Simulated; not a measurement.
# TiAu (P-6m2): a series of runs

One crystal, TiAu, is run at these levels: PBEsol, RPBE, PBE; tasks: single point.

Everything below comes from runs of the program. Logs are shortened: lines on timing, memory, paths and dates and some standing lists are left out, and cuts for length are marked.

## Step 1: The structure

The structure is hexagonal, space group P-6m2 (No. 187). The conventional cell has a = 2.986 Å, b = 2.986 Å, c = 4.554 Å, α = 90.00°, β = 90.00°, γ = 120.00°. Au (site symmetry -6m2) has 6 Ti at 2.86 Å and 6 Au at 2.99 Å as nearest neighbours. Around Ti (site symmetry -6m2) lie 6 Au at 2.86 Å and 6 Ti at 2.99 Å.

Measurements of this composition are mostly on another form, of space group No. 51.

## Step 2: Single point, PBEsol

File input.yaml:

```yaml
crystal:
  lattice:
    - [2.9864759274, 0.0, 0.0]
    - [-1.4932379637, 2.5863640209, 0.0]
    - [0.0, 0.0, 4.554018]
  atoms:
    - { symbol: Au, position: [0.3333333333, 0.6666666667, 0.5] }
    - { symbol: Ti, position: [0.0, 0.0, 0.0] }
kpoints:
  mp_grid: { grid: [10, 10, 6] }
scf:
  occupations: { method: gaussian, width: 0.1 }
hamiltonian:
  xc: pbesol
  pseudopotentials: { kind: all_electron, lapw: { basis_error: 0.001 } }
output:
  forces: true
  stress: true
  eigenvalues: true
```

Potentials or basis: all-electron LAPW, scalar-relativistic.

Started as:

```
$ dft run input.yaml --threads 1 --pin off --max-ram 3072MiB --backend cpu --events-out ev --progress --plain --runs-dir out
```

What it wrote:

```text
Warning: RAYON_NUM_THREADS=1 ignored (pool sized by the plan → 1); use --threads N
LAPW: plane waves up to 7.896 Å⁻¹, error target 1.0e-3 eV per atom; small_component_spin mean_spin; Ti in spheres of 1.387 Å, 12 of its electrons in bands, Dirac shells []; Au in spheres of 1.469 Å, 43 of its electrons in bands, Dirac shells [] (how accurate: hamiltonian.pseudopotentials.lapw.basis_error, Limitations)
Engine: dft, aarch64-unknown-linux-gnu
Pseudopotentials: kind: all_electron
Pseudopotential: Au, LAPW, valence charge 43, lapw/all_electron/scalar/gaussian/Au, Koelling and Harmon's equation, gaussian nucleus
Pseudopotential: Ti, LAPW, valence charge 12, lapw/all_electron/scalar/gaussian/Ti, Koelling and Harmon's equation, gaussian nucleus
Functional definition: PBEsol
  exchange = pbesol_x
  correlation = pbesol_c
Crystal: 2 atoms, lattice volume = 35.176 Å³
Basis set: ecut = 237.5232707094055 eV, 299 PW (Γ), exchange–correlation at level 2
Bands: 33, of which v1, the nominal top of the filled ones, is band 28 counted from 1 (27 counted from 0)
Symmetry: 12 space group operations
Space group: P-6m2 (ITA 187), of the structure as read, at distance tolerance 3.3e-5 Å
k-points: 56 of 600 (time reversal used)
Non-local potential: Au, projectors of the file, none
Non-local potential: Ti, projectors of the file, none
Initial density: superposition of atomic densities (chi_scale 0.1, normalization cell, long waves kept (reshape's long-wave potential 0.00 eV rms))
Initial wavefunctions: plane waves of lowest kinetic energy (no species holds an atomic orbital)
Functional: x = pbesol(κ = 0.804, μ = 0.12345679012345678), c = pbesol(β = 0.046)
iter 1 solved again at ethr=1.68e-2 eV; its pass at ethr=1.00e-1 eV (dr2=9.24e0 eV) is discarded
SCF iter   1: F=—  HF=-540292.885874 eV  |F-HF|=—  |Δ(HF+E_count)|=         —  Δρ=8.46e-2  dr2=9.25e0  ethr=1.68e-2  ⟨swp⟩=2.0  Hψ=11261  notcnv=0
preconditioner: auto → Kerker (q_TF=auto, 2.939 Å⁻¹)  [metal: Δε(μ)=0.026 eV  Ē_g=5.808 eV  σ=0.100 eV  W_gap=0.15  n_scr=22 (ndim 8)  ℏωp=24.2 eV  f_vac=0.000  D(μ)=2.63/eV (n_scr^D=22)]
SCF iter   2: F=—  HF=-540293.645271 eV  |F-HF|=—  |Δ(HF+E_count)|=   7.59e-1  Δρ=6.07e-2  dr2=3.22e0  ethr=1.68e-2  ⟨swp⟩=2.1  Hψ=5158  notcnv=0
iter 3 solved again at ethr=1.67e-4 eV; its pass at ethr=5.85e-3 eV (dr2=9.18e-2 eV) is discarded
SCF iter   3: F=—  HF=-540290.689811 eV  |F-HF|=—  |Δ(HF+E_count)|=    2.96e0  Δρ=1.51e-2  dr2=9.18e-2  ethr=1.67e-4  ⟨swp⟩=2.0  Hψ=9360  notcnv=0
SCF iter   4: F=—  HF=-540290.633452 eV  |F-HF|=—  |Δ(HF+E_count)|=         —  Δρ=1.38e-2  dr2=2.76e-1  ethr=1.67e-4  ⟨swp⟩=2.0  Hψ=5700  notcnv=0
the basis was enlarged: its passes take 213.9 KiB over the memory plan, 1 of 1 planned eigensolver slots
SCF iter   5: F=—  HF=-540290.580374 eV  |F-HF|=—  |Δ(HF+E_count)|=   5.31e-2  Δρ=5.50e-3  dr2=3.43e-2  ethr=1.67e-4  ⟨swp⟩=2.0  Hψ=5275  notcnv=0
SCF iter   6: F=—  HF=-540290.570124 eV  |F-HF|=—  |Δ(HF+E_count)|=   1.03e-2  Δρ=2.54e-3  dr2=1.00e-2  ethr=6.23e-5  ⟨swp⟩=2.0  Hψ=5538  notcnv=0
SCF iter   7: F=—  HF=-540290.568064 eV  |F-HF|=—  |Δ(HF+E_count)|=   2.06e-3  Δρ=1.22e-3  dr2=1.52e-3  ethr=1.82e-5  ⟨swp⟩=2.0  Hψ=5536  notcnv=0
SCF iter   8: F=—  HF=-540290.567713 eV  |F-HF|=—  |Δ(HF+E_count)|=   3.51e-4  Δρ=3.66e-4  dr2=5.03e-5  ethr=2.75e-6  ⟨swp⟩=2.0  Hψ=5541  notcnv=0
SCF iter   9: F=—  HF=-540290.567720 eV  |F-HF|=—  |Δ(HF+E_count)|=   6.59e-6  Δρ=1.84e-4  dr2=3.08e-5  ethr=9.14e-8  ⟨swp⟩=2.0  Hψ=5540  notcnv=0
SCF iter  10: F=—  HF=-540290.567713 eV  |F-HF|=—  |Δ(HF+E_count)|=   6.49e-6  Δρ=5.55e-5  dr2=2.22e-6  ethr=5.60e-8  ⟨swp⟩=2.0  Hψ=5540  notcnv=0
SCF iter  11: F=-540290.567713 eV  HF=-540290.567713 eV  |F-HF|=2.79e-9  |Δ(HF+E_count)|=   6.59e-7  Δρ=1.33e-5  dr2=4.80e-8  ethr=4.03e-9  ⟨swp⟩=2.0  Hψ=5540  notcnv=0
SCF 1 converged in 11 iterations: F = -540290.567713 eV  dr2 = 4.80e-8
SCF converged after 11 iterations
Free energy (F): -540290.567713 eV
Harris-Foulkes:  -540290.567713 eV  (|F-HF|=2.79e-9)
Internal energy: -540290.550833 eV  (E = F + TS)
E sigma→0 (E₀):  -540290.559273 eV
Entropy (-TS):   -0.016879 eV (-8.440 meV/atom)
Fermi energy:    18.992654 eV
--- Per-component energies (eV) ---
  E_band       = -4221.417754
  E_kinetic    = 612728.117695
  E_xc         = -10891.874148
  E_electrostatic = -1142126.794380  (all electrons and nuclei)
  E_smearing   = -0.016879  (= −TS)
  E_closure    = 0.000000  (closes the sum)
  E_atoms      = -540279.110163  (free atoms, spherical and without spin; not in F)
  Σ components = -540290.567713   (vs F -540290.567713, Δ=0.00e0)
  Basis errors (estimates in eV, not in F): energy 2.1e-4 per atom: plane waves 1.6e-4 (8.4e-5 summed), levels above the bands 0.0e0, relativity 1.0e-8, radial functions 4.7e-5, core shells 8.6e-8; eigenvalues (radial functions only) 9.2e-7; not estimated: angular momenta, meshes, grids; target (lapw.basis_error) 1.0e-3; muffin-tin radii Ti 1.387 Å, Au 1.469 Å
--- Forces (eV/Å), atoms counted from 1 ---
  atom   1  Au     0.00000000     0.00000000     0.00000000
  atom   2  Ti     0.00000000     0.00000000     0.00000000
  max |Σ_I F_I| component: 3.24e-17 eV/Å
--- Stress (GPa, compression-positive) ---
       -7.147529       0.000000       0.000000
        0.000000      -7.147529       0.000000
        0.000000       0.000000      -7.640486
  P = ⅓ Tr σ = -7.3118 GPa (-73.118 kbar)
--- Band table (eV; the first three rows and the last of 56) ---
  k-point 0: bands = ["-304.1757", "-304.1701", "-304.1701", "-304.1340", "-304.1340", "-87.0401", "-60.1376", "-60.1339", "-60.1339", "-60.1203", "-60.1203", "-60.0882", "-60.0876", "-38.4703", "-38.3132", "-38.3132", "-37.8027", "-14.2606", "-13.8882", "-13.8882", "10.3509", "12.9225", "14.3010", "14.3010", "15.2658", "15.2658", "18.0580", "19.0669", "19.8046", "19.8046", "21.1873", "21.1873", "25.4169"]
  k-point 1: bands = ["-304.1757", "-304.1701", "-304.1701", "-304.1340", "-304.1340", "-87.0401", "-60.1376", "-60.1339", "-60.1339", "-60.1203", "-60.1203", "-60.0882", "-60.0876", "-38.4736", "-38.3132", "-38.3132", "-37.7991", "-14.2638", "-13.8882", "-13.8882", "10.5359", "13.0230", "14.2851", "14.2851", "15.2590", "15.2590", "17.2237", "19.0104", "19.8581", "19.8581", "21.1962", "21.1962", "26.5894"]
  k-point 2: bands = ["-304.1757", "-304.1701", "-304.1701", "-304.1340", "-304.1340", "-87.0401", "-60.1376", "-60.1339", "-60.1339", "-60.1203", "-60.1203", "-60.0882", "-60.0876", "-38.4801", "-38.3132", "-38.3132", "-37.7920", "-14.2702", "-13.8883", "-13.8883", "10.9581", "13.3865", "14.2567", "14.2567", "15.2401", "15.2401", "15.6340", "18.9032", "19.9904", "19.9904", "21.1877", "21.1877", "29.1568"]
  k-point 55: bands = ["-304.1757", "-304.1701", "-304.1701", "-304.1340", "-304.1340", "-87.0351", "-60.1375", "-60.1341", "-60.1340", "-60.1203", "-60.1202", "-60.0882", "-60.0878", "-38.4563", "-38.4001", "-38.3796", "-37.7365", "-14.1987", "-14.1983", "-14.1233", "13.4829", "13.9135", "14.0010", "14.2615", "14.4526", "18.2972", "18.3257", "18.8791", "19.2998", "21.0919", "22.4698", "24.3711", "24.4441"]
```

It took 30 s on 1 thread of Arm Neoverse V2, shared host; peak memory 0.35 GiB.

What came out:

```yaml
Free_energy: -540290.5677 eV
Pressure: -7.3 GPa
Band_gap_on_the_k_mesh: none (metal or under the smearing width)
```

Levels at points of the mesh, in eV from the Fermi level:
| k point | band 23 | band 24 | band 25 | band 26 | band 27 | band 28 | band 29 | band 30 | band 31 | band 32 |
| --- | --- | --- | --- | --- | --- | --- | --- | --- | --- | --- |
| (0.00, 0.00, 0.00) | -4.69 | -4.69 | -3.73 | -3.73 | -0.93 | 0.07 | 0.81 | 0.81 | 2.19 | 2.19 |
| (0.00, 0.00, -0.50) | -4.75 | -4.75 | -4.72 | -3.76 | -3.76 | -0.14 | 1.08 | 1.08 | 2.17 | 2.17 |
| (0.00, -0.50, 0.00) | -5.05 | -4.29 | -2.56 | -2.24 | -0.67 | -0.43 | 0.63 | 2.22 | 3.12 | 4.14 |
| (0.00, -0.50, -0.50) | -4.82 | -4.05 | -2.57 | -1.50 | -1.22 | 0.49 | 0.79 | 1.36 | 2.60 | 3.13 |

## Step 3: Single point, RPBE

Changes to input.yaml since step 2:

```diff
@@ -11,5 +11,5 @@
 scf:
-  occupations: { method: gaussian, width: 0.1 }
+  occupations: { method: gaussian, width: 0.05 }
 hamiltonian:
-  xc: pbesol
+  xc: rpbe
   pseudopotentials: { kind: all_electron, lapw: { basis_error: 0.001 } }
```

Potentials or basis: all-electron LAPW, scalar-relativistic.

Started as:

```
$ dft run input.yaml --threads 1 --pin off --max-ram 3072MiB --backend cpu --events-out ev --progress --plain --runs-dir out
```

Wall time 31 s (1 thread of Arm Neoverse V2, shared host); peak memory 0.35 GiB.

It converged, with:

- Free energy: -540477.0327 eV
- Pressure: 2.2 GPa
- Band gap on the k mesh: none (metal or under the smearing width)

Stress tensor (GPa, compression positive):
```
2.12 0.00 0.00
0.00 2.12 0.00
0.00 0.00 2.32
```

Levels at points of the mesh, in eV from the Fermi level:
| k point | band 23 | band 24 | band 25 | band 26 | band 27 | band 28 | band 29 | band 30 | band 31 | band 32 |
| --- | --- | --- | --- | --- | --- | --- | --- | --- | --- | --- |
| (0.00, 0.00, 0.00) | -4.74 | -4.74 | -3.78 | -3.78 | -0.95 | 0.07 | 0.80 | 0.80 | 2.16 | 2.16 |
| (0.00, 0.00, -0.50) | -4.80 | -4.80 | -4.73 | -3.82 | -3.82 | -0.13 | 1.06 | 1.06 | 2.14 | 2.14 |
| (0.00, -0.50, 0.00) | -5.09 | -4.34 | -2.63 | -2.22 | -0.69 | -0.44 | 0.61 | 2.18 | 3.07 | 4.11 |
| (0.00, -0.50, -0.50) | -4.85 | -4.11 | -2.64 | -1.51 | -1.22 | 0.51 | 0.78 | 1.33 | 2.56 | 3.08 |

## Step 4: Single point, PBE

Changes to input.yaml since step 3:

```diff
@@ -13,3 +13,3 @@
 hamiltonian:
-  xc: rpbe
+  xc: pbe
   pseudopotentials: { kind: all_electron, lapw: { basis_error: 0.001 } }
```

Started as:

```
$ dft run input.yaml --threads 1 --pin off --max-ram 3072MiB --backend cpu --events-out ev --progress --plain --runs-dir out
```

Wall time 29 s (1 thread of Arm Neoverse V2, shared host); peak memory 0.35 GiB.

The run converged. Its results:

| Property | Result |
| --- | --- |
| Free energy | -540458.5295 eV |
| Pressure | -1.2 GPa |
| Band gap on the k mesh | none (metal or under the smearing width) |

Levels at points of the mesh, in eV from the Fermi level:
```csv
k point,band 23,band 24,band 25,band 26,band 27,band 28,band 29,band 30,band 31,band 32
"(0.00, 0.00, 0.00)",-4.73,-4.73,-3.77,-3.77,-0.95,0.08,0.79,0.79,2.16,2.16
"(0.00, 0.00, -0.50)",-4.78,-4.78,-4.72,-3.80,-3.80,-0.15,1.06,1.06,2.14,2.14
"(0.00, -0.50, 0.00)",-5.08,-4.32,-2.61,-2.23,-0.69,-0.44,0.61,2.18,3.08,4.11
"(0.00, -0.50, -0.50)",-4.84,-4.09,-2.61,-1.51,-1.22,0.50,0.78,1.33,2.57,3.09
```

The run has no spin-orbit coupling, so splittings on Au are missing.

## Step 5: The runs side by side

```csv
level,smearing,gap on the mesh (eV),pressure (GPa)
PBEsol,gaussian 0.1 eV,none,-7.3
RPBE,gaussian 0.05 eV,none,2.2
PBE,gaussian 0.05 eV,none,-1.2
```

Alike in all rows: task single point; potentials or basis all-electron LAPW, scalar-relativistic; no spin polarisation; cell as given; k mesh 10 × 10 × 6; cutoff (eV) 238; basis error allowed 0.001 eV/atom.

Every run on the cell as given and a fine mesh finds a metal. The pressure there spans -7.3 GPa (PBEsol) to 2.2 GPa (RPBE); a positive pressure means that this level wants a larger cell, a negative one a smaller.

Compare energies only between runs with the same functional and basis.
